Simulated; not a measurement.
# SrMg₂Sb₂: the relaxed cell by functional

The starting cell is an entry of the Crystallography Open Database (1977):

```xyz
5
Lattice="4.7000 0.0000 0.0000 -2.3500 4.0703 0.0000 0.0000 0.0000 7.8300" Properties=species:S:1:pos:R:3 pbc="T T T"
Sr    0.0000    0.0000    0.0000
Mg    0.0000    2.7135    4.9219
Mg    2.3500    1.3568    2.9081
Sb    0.0000    2.7135    2.0131
Sb    2.3500    1.3568    5.8169
```

Atoms and cell were relaxed at zero pressure with plane-wave PAW DFT (one set of PAW datasets, made under PBE, for all functionals; 420 eV; 6×6×4 Γ-centred mesh, fermi-dirac occupations of width 0.020 eV; no spin polarisation, no spin-orbit coupling, no dispersion correction), keeping the symmetry (P-3m1, No. 164).

Question: What cells and energies do LDA, PBEsol, PBE give?

Answer: The relaxed conventional cells:

```csv
functional,a (Å),c (Å),volume (Å³/atom),formation energy (eV/atom)
LDA,4.645,7.651,28.59,-0.805
PBEsol,4.696,7.747,29.59,-0.767
PBE,4.748,7.876,30.75,-0.766
the entry,4.700,7.830,29.96,–
```

LDA gives the smallest volume and PBE the largest, 7.6 % more, the usual order, since LDA overbinds and PBE's gradient terms loosen the lattice. Against the entry's volume: LDA -4.6 %, PBEsol -1.2 %, PBE +2.6 %; PBEsol comes nearest. The formation energies span 0.04 eV an atom, lowest under LDA.

Caveats: each relaxation keeps the start's symmetry, so a distorted cell may lie lower; computed cells are at 0 K with fixed nuclei, while the entry holds thermal expansion, often some tenths of a per cent in volume and more in soft crystals; formation energies are at zero smearing against the elements' usual phases under the same functional, gases as free molecules, uncorrected.

Cost: 4 timed runs behind this (inputs of 5 atoms) took 12 to 23 s of wall time each, on 2 threads of Intel Xeon 6975P-C (Granite Rapids). Launch command: `dft run input.yaml --threads 2 --pin off --max-ram 5632MiB --backend cpu --events-out ev --progress --plain --runs-dir out`. The hosts were shared, so the times are rough. The program was a development build.
